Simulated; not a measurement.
**GaP with a Ga vacancy — gradients around a point defect**

Defect: a Ga vacancy, cell charge -3, 53 atoms; a supercell of GaP (zinc blende type, F-43m) built from an entry of the Crystallography Open Database (COD), with the ions relaxed around the defect (PBE).

Space group F-43m (No. 216); a = 16.3515 Å.

```
site  Wyckoff  site symmetry       x       y       z
 Ga1      48h            ..m  0.1626  0.9948  0.1626
 Ga4      16e            .3m  0.3323  0.8323  0.1677
 Ga8      16e            .3m  0.6661  0.6661  0.3339
Ga14      24f           2.mm  0.5000  0.6681  0.5000
 P27      16e            .3m  0.0743  0.9257  0.0743
 P28      24g           2.mm  0.2500  0.9180  0.2500
 P32      48h            ..m  0.5834  0.7516  0.4166
 P40      16e            .3m  0.4165  0.5835  0.4165
 P53       4c           -43m  0.7500  0.2500  0.7500
```

One atom of each set is listed; the run and its k-mesh use a cell of 53 atoms with edges of 11.56, 11.56, 11.56 Å.

The vacancy sits at fractional position (0.0000, 0.0000, 0.0000).

All values are calculated (DFT, PBE, plane waves and PAW, scalar-relativistic, 420 eV cutoff, Γ-centred 2×2×2 k-points, Fermi–Dirac smearing 0.01 eV, cell charge -3), not measured.

V_zz is the principal component of the electric field gradient with the largest magnitude, η = (V_xx − V_yy)/V_zz and C_Q = eQV_zz/h.

Moments used: Q(69Ga) = 171.0 mb. A dash for C_Q marks nuclei without such a moment.

(1) What gradients do the nuclei at and around the defect feel?

Results:

(1) The run is not spin-polarised.

```json
{"site": "P27", "atoms alike": "4", "distance (Å)": "2.10", "to the next image (Å)": "9.92", "V_zz (10²¹ V/m²)": "-4.18", "η": "0.00", "C_Q (MHz)": "–"}
{"site": "Ga1", "atoms alike": "12", "distance (Å)": "3.76", "to the next image (Å)": "7.80", "V_zz (10²¹ V/m²)": "-4.87", "η": "0.21", "C_Q (MHz)": "-20.1"}
{"site": "P32", "atoms alike": "12", "distance (Å)": "4.50", "to the next image (Å)": "8.07", "V_zz (10²¹ V/m²)": "-0.75", "η": "0.99", "C_Q (MHz)": "–"}
{"site": "Ga14", "atoms alike": "6", "distance (Å)": "5.43", "to the next image (Å)": "8.63", "V_zz (10²¹ V/m²)": "0.99", "η": "0.90", "C_Q (MHz)": "4.09"}
{"site": "P28", "atoms alike": "6", "distance (Å)": "5.93", "to the next image (Å)": "5.93", "V_zz (10²¹ V/m²)": "0.69", "η": "0.25", "C_Q (MHz)": "–"}
{"site": "Ga8", "atoms alike": "4", "distance (Å)": "6.68", "to the next image (Å)": "6.68", "V_zz (10²¹ V/m²)": "0.73", "η": "0.00", "C_Q (MHz)": "3.02"}
{"site": "Ga4", "atoms alike": "4", "distance (Å)": "6.68", "to the next image (Å)": "6.68", "V_zz (10²¹ V/m²)": "1.28", "η": "0.00", "C_Q (MHz)": "5.28"}
{"site": "P40", "atoms alike": "4", "distance (Å)": "7.08", "to the next image (Å)": "7.08", "V_zz (10²¹ V/m²)": "-0.072", "η": "0.00", "C_Q (MHz)": "–"}
{"site": "P53", "atoms alike": "1", "distance (Å)": "7.08", "to the next image (Å)": "7.08", "V_zz (10²¹ V/m²)": "0.00", "η": "–", "C_Q (MHz)": "–"}
```

In the pure host every site is cubic and has no gradient, so all of these come from the defect and its images.

The defect repeats with the cell of 53 atoms, so it feels its images. P28, Ga8, Ga4, P40 and P53 lie about as near to a second image as to the first, so V_zz and η there (zeros too) aren't those beside a lone defect. A uniform background compensates the cell's charge. Where η is near 1 the sign of V_zz means little.

The run behind this (53 atoms in its input) took 96 s of wall time on 4 threads of Arm Neoverse V1, with a peak memory of 4.9 GiB. The command was `dft run input.yaml --threads 4 --pin off --max-ram 8192MiB --backend cpu --events-out ev --progress --plain --runs-dir out`. The machine was shared, and the program was a development build.
